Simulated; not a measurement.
# SiC: a line through a two-coordinate scan

How does the energy of SiC (F-43m, No. 216; 2 atoms in the cell) vary with strain +e along z and -e/2 along x and y, at strain +e along x and -e along y = 0.00 %?

The COD entry's cell or inner coordinates are ideal or old and differ from later refinements, so a difference from it is no clean test against experiment.

Computed with an electronic-structure code (DFT PBE, scalar-relativistic, plane waves, PAW, unless a step's input says otherwise).

8 further runs of the same task are left out: 8 set aside as unsound or not needed.

### 1 The starting structure

Symmetry: F-43m, No. 216, cubic system. Conventional cell: a = 4.380 Å, b = 4.380 Å, c = 4.380 Å, α = 90.00°, β = 90.00°, γ = 90.00°. Si (site symmetry -43m) has 4 C at 1.90 Å as nearest neighbours. C (site symmetry -43m) has 4 Si at 1.90 Å as nearest neighbours.

Coordinates:

```
Si C
1.0
     0.00000    2.18986    2.18986
     2.18986    0.00000    2.18986
     2.18986    2.18986    0.00000
Si C
1 1
Direct
  0.00000 0.00000 0.00000
  0.75000 0.75000 0.75000
```

It is the result of an earlier relaxation at this level (volume 10.50 Å³/atom; gap on the mesh: 1.37 eV).

### 2 The scan

The energy is mapped over two homogeneous strains; x, y and z are the crystal's own axes (z along the conventional c), which in the input's Cartesian frame point along (1.00, 0.00, 0.00), (0.00, 0.00, -1.00), (0.00, 1.00, 0.00).

First coordinate, strain +e along x and -e along y: 9 values from −7.00 %. Second coordinate, strain +e along z and -e/2 along x and y: 9 values from −4 to 4 %.

Nothing else is relaxed (symmetry fixes all fractional coordinates). Energies count from the relaxed crystal. Points are written as (first, second).

### 3 Point (0.00 %, −4 %)

input.yaml

```yaml
crystal:
  lattice:
    - [0.0, 2.1022643453, 2.2336558669]
    - [2.2336558669, 0.0, 2.2336558669]
    - [2.2336558669, 2.1022643453, 0.0]
  atoms:
    - { symbol: Si, position: [0.0, 0.0, 0.0] }
    - { symbol: C, position: [0.75, 0.75, 0.75] }
basis:
  ecutwfc: 520.0
kpoints:
  mp_grid: { grid: [10, 10, 10] }
hamiltonian:
  xc: pbe
scf:
  occupations: { method: gaussian, width: 0.05 }
output:
  forces: true
  stress: true
  eigenvalues: true
```

Launch:

```
> dft run input.yaml --threads 1 --pin off --max-ram 2048MiB --backend cpu --events-out ev --progress --plain --runs-dir out
```

Output, shortened:

```text
Warning: RAYON_NUM_THREADS=1 ignored (pool sized by the plan → 1); use --threads N
[...]
Pseudopotentials: kind: paw
Pseudopotential: Si, paw, valence charge 4, recommended cutoff 420 eV (normal), Si.paw
Pseudopotential: C, paw, valence charge 4, recommended cutoff 420 eV (normal), C.paw
Functional definition: PBE
[...]
Crystal: 2 atoms, lattice volume = 20.977 Å³
Basis set: ecut = 520 eV, 567 PW (Γ), exchange–correlation on 48×48×48 points (8 copies of the dense FFT grid, shifted against one another)
Bands: 8, of which v1, the nominal top of the filled ones, is band 4 counted from 1 (3 counted from 0)
Symmetry: 8 space group operations
Space group: I-4m2 (ITA 119), of the structure as read, at distance tolerance 2.8e-5 Å
k-points: 102 of 1000 (time reversal used)
[...]
SCF iter   1: F=—  HF=-887.125297 eV  |F-HF|=—  |Δ(HF+E_count)|=         —  Δρ=2.37e-3  dr2=1.16e-3  ethr=1.77e-3  ⟨swp⟩=5.6  Hψ=6724  notcnv=0
[...]
SCF iter   6: F=-887.125208 eV  HF=-887.125208 eV  |F-HF|=4.19e-10  |Δ(HF+E_count)|=  1.07e-10  Δρ=1.79e-6  dr2=7.63e-10  ethr=1.30e-10  ⟨swp⟩=1.4  Hψ=2510  notcnv=0
[...]
SCF converged after 6 iterations
Free energy (F): -887.125208 eV
[...]
E sigma→0 (E₀):  -887.125208 eV
Fermi energy:    9.961133 eV
[...]
--- Forces (eV/Å), atoms counted from 1 ---
  atom   1  Si    -0.00000000    -0.00000000     0.00000000
  atom   2  C      0.00000000     0.00000000     0.00000000
[...]
--- Stress (GPa, compression-positive) ---
       -4.568633      -0.000000       0.000000
       -0.000000       9.093276      -0.000000
        0.000000      -0.000000      -4.568633
  P = ⅓ Tr σ = -0.0147 GPa (-0.147 kbar)
--- Band table (eV; the first three rows and the last of 102) ---
  k-point 0: bands = ["-5.9825", "9.1982", "9.1982", "9.5711", "15.3491", "16.4265", "16.6019", "16.6019"]
[...]
```

Wall time 1.1 s (1 thread of Intel Xeon 6975P-C (Granite Rapids), shared host); peak memory 0.37 GiB.

That is 19 meV/atom from the zero.

### 4 Point (0.00 %, −3 %)

Changes to input.yaml since step 3:

```diff
@@ -2,5 +2,5 @@
   lattice:
-    - [0.0, 2.1022643453, 2.2336558669]
-    - [2.2336558669, 0.0, 2.2336558669]
-    - [2.2336558669, 2.1022643453, 0.0]
+    - [0.0, 2.1241629322, 2.2227065734]
+    - [2.2227065734, 0.0, 2.2227065734]
+    - [2.2227065734, 2.1241629322, 0.0]
   atoms:
```

Launch:

```
> dft run input.yaml --threads 1 --pin off --max-ram 2048MiB --backend cpu --events-out ev --progress --plain --runs-dir out
```

Output, shortened:

```text
Warning: RAYON_NUM_THREADS=1 ignored (pool sized by the plan → 1); use --threads N
[...]
[... 4 set-up lines as earlier in the session ...]
[...]
Crystal: 2 atoms, lattice volume = 20.989 Å³
Basis set: ecut = 520 eV, 559 PW (Γ), exchange–correlation on 48×48×48 points (8 copies of the dense FFT grid, shifted against one another)
Bands: 8, of which v1, the nominal top of the filled ones, is band 4 counted from 1 (3 counted from 0)
[... 2 set-up lines as earlier in the session ...]
k-points: 102 of 1000 (time reversal used)
[...]
SCF iter   1: F=—  HF=-887.141479 eV  |F-HF|=—  |Δ(HF+E_count)|=         —  Δρ=2.38e-3  dr2=1.20e-3  ethr=1.77e-3  ⟨swp⟩=5.6  Hψ=6735  notcnv=0
[...]
SCF iter   6: F=-887.141382 eV  HF=-887.141382 eV  |F-HF|=3.23e-10  |Δ(HF+E_count)|=  5.92e-10  Δρ=1.59e-6  dr2=5.99e-10  ethr=1.13e-10  ⟨swp⟩=1.2  Hψ=2471  notcnv=0
[...]
SCF converged after 6 iterations
Free energy (F): -887.141382 eV
[...]
E sigma→0 (E₀):  -887.141382 eV
Fermi energy:    9.960516 eV
[...]
--- Forces (eV/Å), atoms counted from 1 ---
  atom   1  Si    -0.00000000     0.00000000    -0.00000000
  atom   2  C      0.00000000     0.00000000     0.00000000
[...]
--- Stress (GPa, compression-positive) ---
       -3.523844      -0.000000       0.000000
        0.000000       7.031505       0.000000
        0.000000       0.000000      -3.523844
  P = ⅓ Tr σ = -0.0054 GPa (-0.054 kbar)
--- Band table (eV; the first three rows and the last of 102) ---
  k-point 0: bands = ["-5.9875", "9.2142", "9.2142", "9.4998", "15.3418", "16.4380", "16.5670", "16.5670"]
[...]
```

Wall time 1.1 s (1 thread of Intel Xeon 6975P-C (Granite Rapids), shared host); peak memory 0.37 GiB.

Energy on the map's scale: 11 meV/atom.

### 5 The run at (0.00 %, −2 %)

Changes to input.yaml since step 4:

```diff
@@ -2,5 +2,5 @@
   lattice:
-    - [0.0, 2.1241629322, 2.2227065734]
-    - [2.2227065734, 0.0, 2.2227065734]
-    - [2.2227065734, 2.1241629322, 0.0]
+    - [0.0, 2.1460615191, 2.2117572799]
+    - [2.2117572799, 0.0, 2.2117572799]
+    - [2.2117572799, 2.1460615191, 0.0]
   atoms:
```

Launch:

```
> dft run input.yaml --threads 1 --pin off --max-ram 2048MiB --backend cpu --events-out ev --progress --plain --runs-dir out
```

Output, shortened:

```text
Warning: RAYON_NUM_THREADS=1 ignored (pool sized by the plan → 1); use --threads N
[...]
[... 4 set-up lines as earlier in the session ...]
[...]
Crystal: 2 atoms, lattice volume = 20.997 Å³
Basis set: ecut = 520 eV, 551 PW (Γ), exchange–correlation on 48×48×48 points (8 copies of the dense FFT grid, shifted against one another)
Bands: 8, of which v1, the nominal top of the filled ones, is band 4 counted from 1 (3 counted from 0)
[... 2 set-up lines as earlier in the session ...]
k-points: 102 of 1000 (time reversal used)
[...]
SCF iter   1: F=—  HF=-887.153318 eV  |F-HF|=—  |Δ(HF+E_count)|=         —  Δρ=2.37e-3  dr2=1.22e-3  ethr=1.77e-3  ⟨swp⟩=5.6  Hψ=6741  notcnv=0
[...]
SCF iter   6: F=-887.153221 eV  HF=-887.153221 eV  |F-HF|=1.23e-10  |Δ(HF+E_count)|=  4.20e-10  Δρ=1.12e-6  dr2=2.88e-10  ethr=6.85e-11  ⟨swp⟩=1.1  Hψ=2475  notcnv=0
[...]
SCF converged after 6 iterations
Free energy (F): -887.153221 eV
[...]
E sigma→0 (E₀):  -887.153221 eV
Fermi energy:    9.963499 eV
[...]
--- Forces (eV/Å), atoms counted from 1 ---
  atom   1  Si    -0.00000000     0.00000000     0.00000000
  atom   2  C      0.00000000     0.00000000    -0.00000000
[...]
--- Stress (GPa, compression-positive) ---
       -2.416597      -0.000000       0.000000
       -0.000000       4.830799       0.000000
        0.000000       0.000000      -2.416597
  P = ⅓ Tr σ = -0.0008 GPa (-0.008 kbar)
--- Band table (eV; the first three rows and the last of 102) ---
  k-point 0: bands = ["-5.9910", "9.2353", "9.2353", "9.4298", "15.3372", "16.4542", "16.5384", "16.5384"]
[...]
```

Wall time 1.9 s (1 thread of Intel Xeon 6975P-C (Granite Rapids), shared host); peak memory 0.37 GiB.

That is 4.9 meV/atom from the zero.

### 6 Grid point (0.00 %, −1 %)

Changes to input.yaml since step 5:

```diff
@@ -2,5 +2,5 @@
   lattice:
-    - [0.0, 2.1460615191, 2.2117572799]
-    - [2.2117572799, 0.0, 2.2117572799]
-    - [2.2117572799, 2.1460615191, 0.0]
+    - [0.0, 2.1679601061, 2.2008079865]
+    - [2.2008079865, 0.0, 2.2008079865]
+    - [2.2008079865, 2.1679601061, 0.0]
   atoms:
@@ -20 +20,5 @@
   eigenvalues: true
+  write_density: true
+  write_potential: true
+  elf: true
+  volumetric_format: npy
```

Launch:

```
> dft run input.yaml --threads 1 --pin off --max-ram 2048MiB --backend cpu --events-out ev --progress --plain --runs-dir out
```

Output, shortened:

```text
Warning: RAYON_NUM_THREADS=1 ignored (pool sized by the plan → 1); use --threads N
[...]
[... 4 set-up lines as earlier in the session ...]
[...]
Crystal: 2 atoms, lattice volume = 21.001 Å³
Basis set: ecut = 520 eV, 537 PW (Γ), exchange–correlation on 48×48×48 points (8 copies of the dense FFT grid, shifted against one another)
Bands: 8, of which v1, the nominal top of the filled ones, is band 4 counted from 1 (3 counted from 0)
[... 2 set-up lines as earlier in the session ...]
k-points: 102 of 1000 (time reversal used)
[...]
SCF iter   1: F=—  HF=-887.160587 eV  |F-HF|=—  |Δ(HF+E_count)|=         —  Δρ=2.37e-3  dr2=1.23e-3  ethr=1.77e-3  ⟨swp⟩=5.7  Hψ=6735  notcnv=0
[...]
SCF iter   6: F=-887.160496 eV  HF=-887.160496 eV  |F-HF|=1.34e-11  |Δ(HF+E_count)|=   1.96e-9  Δρ=6.67e-7  dr2=9.00e-11  ethr=2.53e-11  ⟨swp⟩=4.7  Hψ=3689  notcnv=0
[...]
SCF converged after 6 iterations
Free energy (F): -887.160496 eV
[...]
E sigma→0 (E₀):  -887.160496 eV
Fermi energy:    9.969844 eV
[...]
--- Forces (eV/Å), atoms counted from 1 ---
  atom   1  Si    -0.00000000     0.00000000    -0.00000000
  atom   2  C      0.00000000     0.00000000     0.00000000
[...]
--- Stress (GPa, compression-positive) ---
       -1.242975      -0.000000       0.000000
       -0.000000       2.487951       0.000000
        0.000000       0.000000      -1.242975
  P = ⅓ Tr σ = 0.0007 GPa (0.007 kbar)
--- Band table (eV; the first three rows and the last of 102) ---
  k-point 0: bands = ["-5.9932", "9.2615", "9.2615", "9.3609", "15.3347", "16.4749", "16.5160", "16.5160"]
[...]
```

Wall time 1.5 s (1 thread of Intel Xeon 6975P-C (Granite Rapids), shared host); peak memory 0.38 GiB.

Axes a, b and c in the maps are those of this run's conventional cell (a, b, c = 3.112, 3.112, 4.336 Å).

Density in a lattice plane of the grid's cell (edges 3.11 and 4.34 Å, at 0.000 of the third edge), which holds Si and C.

Ten even steps from ' ' (0.05 e/Å³) to '@' (1.80 e/Å³):
```
      ..........      ..........    
    ........              ........  
..........                  ........
........                      ......
....                              ..
                                    
                                    
                                    
                                    
            ..............          
          ....::------::....        
        ..::--==++++++==--::..      
      ....--==**##%%##**==--....    
    ....::==**%%@@@@@@%%**==::....  
......::--++##@@@@@@@@@@##++--::....
....::--==++##@@@@@@@@@@##++==--::..
....::--==++**##%%%%%%##**++==--::..
  ..::----==++++++++++++++==----::..
    ..::::------------------::::..  
      ..::::::..........::::::..    
```
Columns run along the first of these edges and rows up along the second, over one cell in 18 and 20 even steps from the bottom left corner. Atoms in the plane (fractional): Si at (0.00, 0.00), C at (0.50, 0.25).

ELF in the same plane.

Values, 12 rows by 8 columns:
```
0.17 0.14 0.30 0.33 0.26 0.33 0.30 0.14
0.33 0.32 0.25 0.12 0.07 0.12 0.25 0.32
0.33 0.28 0.16 0.06 0.04 0.06 0.16 0.28
0.13 0.11 0.07 0.06 0.07 0.06 0.07 0.11
0.03 0.04 0.06 0.17 0.26 0.17 0.06 0.04
0.02 0.04 0.19 0.51 0.64 0.51 0.19 0.04
0.03 0.13 0.46 0.71 0.77 0.71 0.46 0.13
0.13 0.35 0.65 0.60 0.39 0.60 0.65 0.35
0.33 0.65 0.81 0.49 0.01 0.49 0.81 0.65
0.33 0.79 0.92 0.78 0.39 0.77 0.92 0.79
0.17 0.58 0.91 0.87 0.77 0.87 0.92 0.58
0.52 0.19 0.67 0.72 0.64 0.72 0.67 0.19
```
Columns run along the first of these edges and rows up along the second, over one cell in 8 and 12 even steps from the bottom left corner. Atoms in the plane (fractional): Si at (0.00, 0.00), C at (0.50, 0.25).

Both are smooth fields of the valence electrons: close to the nuclei they are not physical.

Maxima of ELF outside the ion cores: 0.93 on the C–Si line, 0.9 Å from C.

That is 1.2 meV/atom from the zero.

### 7 The run at (0.00 %, 1 %)

input.yaml

```yaml
crystal:
  lattice:
    - [0.0, 2.2117572799, 2.1789093995]
    - [2.1789093995, 0.0, 2.1789093995]
    - [2.1789093995, 2.2117572799, 0.0]
  atoms:
    - { symbol: Si, position: [0.0, 0.0, 0.0] }
    - { symbol: C, position: [0.75, 0.75, 0.75] }
basis:
  ecutwfc: 520.0
kpoints:
  mp_grid: { grid: [10, 10, 10] }
hamiltonian:
  xc: pbe
scf:
  occupations: { method: gaussian, width: 0.05 }
output:
  forces: true
  stress: true
  eigenvalues: true
```

Launch:

```
> dft run input.yaml --threads 1 --pin off --max-ram 2048MiB --backend cpu --events-out ev --progress --plain --runs-dir out
```

Output, shortened:

```text
[...]
SCF converged after 6 iterations
Free energy (F): -887.160416 eV
[...]
E sigma→0 (E₀):  -887.160416 eV
Fermi energy:    9.976503 eV
[...]
--- Forces (eV/Å), atoms counted from 1 ---
  atom   1  Si    -0.00000000     0.00000000     0.00000000
  atom   2  C      0.00000000    -0.00000000     0.00000000
[...]
--- Stress (GPa, compression-positive) ---
        1.318065       0.000000      -0.000000
        0.000000      -2.631996      -0.000000
       -0.000000      -0.000000       1.318065
  P = ⅓ Tr σ = 0.0014 GPa (0.014 kbar)
--- Band table (eV; the first three rows and the last of 102) ---
  k-point 0: bands = ["-5.9932", "9.2254", "9.3292", "9.3292", "15.3345", "16.4893", "16.4893", "16.5281"]
[...]
```

Run time: 1.1 s. Hardware: 1 thread of Intel Xeon 6975P-C (Granite Rapids), shared host; peak memory 0.36 GiB.

On the map this point reads 1.3 meV/atom.

### 8 The run at (0.00 %, 2 %)

Changes to input.yaml since step 7:

```diff
@@ -2,5 +2,5 @@
   lattice:
-    - [0.0, 2.2117572799, 2.1789093995]
-    - [2.1789093995, 0.0, 2.1789093995]
-    - [2.1789093995, 2.2117572799, 0.0]
+    - [0.0, 2.2336558669, 2.1679601061]
+    - [2.1679601061, 0.0, 2.1679601061]
+    - [2.1679601061, 2.2336558669, 0.0]
   atoms:
```

Launch:

```
> dft run input.yaml --threads 1 --pin off --max-ram 2048MiB --backend cpu --events-out ev --progress --plain --runs-dir out
```

Output, shortened:

```text
[...]
SCF converged after 6 iterations
Free energy (F): -887.152589 eV
[...]
E sigma→0 (E₀):  -887.152589 eV
Fermi energy:    9.978951 eV
[...]
--- Forces (eV/Å), atoms counted from 1 ---
  atom   1  Si    -0.00000000     0.00000000     0.00000000
  atom   2  C      0.00000000     0.00000000     0.00000000
[...]
--- Stress (GPa, compression-positive) ---
        2.712121      -0.000000      -0.000000
        0.000000      -5.410668       0.000000
       -0.000000       0.000000       2.712121
  P = ⅓ Tr σ = 0.0045 GPa (0.045 kbar)
--- Band table (eV; the first three rows and the last of 102) ---
  k-point 0: bands = ["-5.9911", "9.1586", "9.3708", "9.3708", "15.3356", "16.4849", "16.4849", "16.5598"]
[...]
```

It took 1.1 s on 1 thread of Intel Xeon 6975P-C (Granite Rapids), shared host; peak memory 0.37 GiB.

Energy on the map's scale: 5 meV/atom.

### 9 The run at (0.00 %, 3 %)

Changes to input.yaml since step 8:

```diff
@@ -2,5 +2,5 @@
   lattice:
-    - [0.0, 2.2336558669, 2.1679601061]
-    - [2.1679601061, 0.0, 2.1679601061]
-    - [2.1679601061, 2.2336558669, 0.0]
+    - [0.0, 2.2555544538, 2.1570108126]
+    - [2.1570108126, 0.0, 2.1570108126]
+    - [2.1570108126, 2.2555544538, 0.0]
   atoms:
```

Launch:

```
> dft run input.yaml --threads 1 --pin off --max-ram 2048MiB --backend cpu --events-out ev --progress --plain --runs-dir out
```

Output, shortened:

```text
[...]
SCF converged after 6 iterations
Free energy (F): -887.139254 eV
[...]
E sigma→0 (E₀):  -887.139254 eV
Fermi energy:    9.986591 eV
[...]
--- Forces (eV/Å), atoms counted from 1 ---
  atom   1  Si    -0.00000000     0.00000000     0.00000000
  atom   2  C      0.00000000     0.00000000     0.00000000
[...]
--- Stress (GPa, compression-positive) ---
        4.185563      -0.000000       0.000000
       -0.000000      -8.334612       0.000000
        0.000000       0.000000       4.185563
  P = ⅓ Tr σ = 0.0122 GPa (0.122 kbar)
--- Band table (eV; the first three rows and the last of 102) ---
  k-point 0: bands = ["-5.9876", "9.0921", "9.4175", "9.4175", "15.3364", "16.4863", "16.4863", "16.5944"]
[...]
```

Run time: 1.1 s. Hardware: 1 thread of Intel Xeon 6975P-C (Granite Rapids), shared host; peak memory 0.37 GiB.

That is 12 meV/atom from the zero.

### 10 Results

| strain +e along z and -e/2 along x and y (%) | step | energy (meV/atom) | slope (meV/atom per %) | pressure (GPa) | band gap on the k-mesh (eV) |
| --- | --- | --- | --- | --- | --- |
| −4 | 3 | 19 | −9.1 | −0.015 | 0.78 |
| −3 | 4 | 11 | −7.0 | −0.005 | 0.92 |
| −2 | 5 | 4.9 | −4.8 | −0.001 | 1.07 |
| −1 | 6 | 1.2 | −2.5 | 0.001 | 1.22 |
| 0 | – | 0 | 0.0 | 0.001 | 1.37 |
| 1 | 7 | 1.3 | 2.6 | 0.001 | 1.29 |
| 2 | 8 | 5 | 5.3 | 0.005 | 1.22 |
| 3 | 9 | 12 | 8.1 | 0.012 | 1.14 |
| 4 | – | 21 | 11.0 | 0.027 | 1.06 |

Energies count from the relaxed crystal. Rows without a step come from runs not printed here or follow by symmetry. Slopes come from the forces (and the stress, where the cell changes), not from differences of energies.

In words: The lowest point of the line is at 0 %, 0 meV/atom from the zero. Energies and slopes round the minimum, fitted together, put the minimum at 0.0 %, with a curvature of about 2.5 meV/atom per %². Divided by the reference volume, that is a stiffness of about 380 GPa for this pattern of strain. The highest point computed, at 4 %, lies 21 meV/atom above the lowest. This is one cut through a surface in two coordinates; it holds the lowest point sampled, which need not be a minimum.

The gaps are Kohn-Sham values of a semilocal functional, not quasiparticle or optical gaps. Such gaps usually fall short of the measured ones.
